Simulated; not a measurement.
# Relativity in YbP

```
Yb P
1.0
     0.00000    2.77575    2.77575
     2.77575    0.00000    2.77575
     2.77575    2.77575    0.00000
Yb P
1 1
Direct
  0.50000 0.50000 0.50000
  0.00000 0.00000 0.00000
```

Atom numbers follow the list: Yb1, P2.

The cell is COD entry 1539819, as deposited and not checked against the literature; nothing was relaxed.

Semilocal functionals without a Hubbard term describe localised f shells poorly; where the shell is localised, the real material differs.

One fixed cell is solved with PBE by full-potential LAPW under different relativistic treatments. Pressure is positive in compression.

The runs use a Γ-centred 13×13×13 k mesh, Fermi–Dirac smearing of 0.03 eV, basis error target 0.25 meV/atom, no spin polarisation.

```
                 setting  P (GPa)  lowest level at Γ above −25 eV, from the valence-band top or, without a gap, the Fermi level (eV)
     scalar-relativistic     2.39                                                                                                  ?
        non-relativistic        ?                                                                                             -19.00
with spin–orbit coupling     1.88                                                                                             -21.60
```

(1) Fill in "P (GPa)" for the row "non-relativistic".

(2) Fill in "lowest level at Γ above −25 eV, from the valence-band top or, without a gap, the Fermi level (eV)" for the row "scalar-relativistic".

Answers

(1) 13.29.

(2) -23.04.

Cost: 3 timed runs behind this (inputs of 2 atoms) needed 31 s to 7.9 min of wall time each, on one thread (processor not recorded). The program was a development build.
